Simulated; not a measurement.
**How much do the gradients of Ti4P3 depend on the method?**

Cell: a Materials Project structure (computed, not necessarily an observed phase) whose atoms were relaxed with PBE, the cell held.

Space group I-43d (No. 220); a = 7.4155 Å.

```
site  Wyckoff  site symmetry       x       y       z
  Ti      16c            .3.  0.9312  0.4312  0.0688
   P      12a           -4..  0.7500  0.1250  0.0000
```

One atom of each set is listed; the run and its k-mesh use a cell of 14 atoms with edges of 6.42, 6.42, 6.42 Å.

First run. The numbers come from a DFT calculation (PBE, plane waves and PAW, scalar-relativistic, 420 eV cutoff, Γ-centred 6×6×6 k-points, Fermi–Dirac smearing 0.05 eV).

```
site  V_zz (10²¹ V/m²)     η
  Ti              0.96  0.00
   P              3.70  0.00
```

Second run. The same atoms and settings, except that the functional is r2SCAN and the cutoff is 500 eV.

(1) Given the first result, estimate the second.

## Answers

(1) 

```
site  V_zz     η  change of V_zz
  Ti  0.97  0.00           +0.01
   P  3.67  0.00           -0.03
```

The largest change of V_zz is on P, from 3.70 to 3.67. In per cent, |V_zz| changes by -1 on P (all sites that start above 2).

With no gap above 0.1 eV, as in a metal, the gradients can converge slowly in k.

Time and hardware: of two timed runs behind this (inputs of 14 atoms), the shorter took 63 s of wall time and the longer 72 s, on one thread of Arm Neoverse V1. Launch command: `dft run input.yaml --threads 1 --pin off --max-ram 2560MiB --backend cpu --events-out ev --progress --plain --runs-dir out`. The hosts were shared, and the program was a development build.
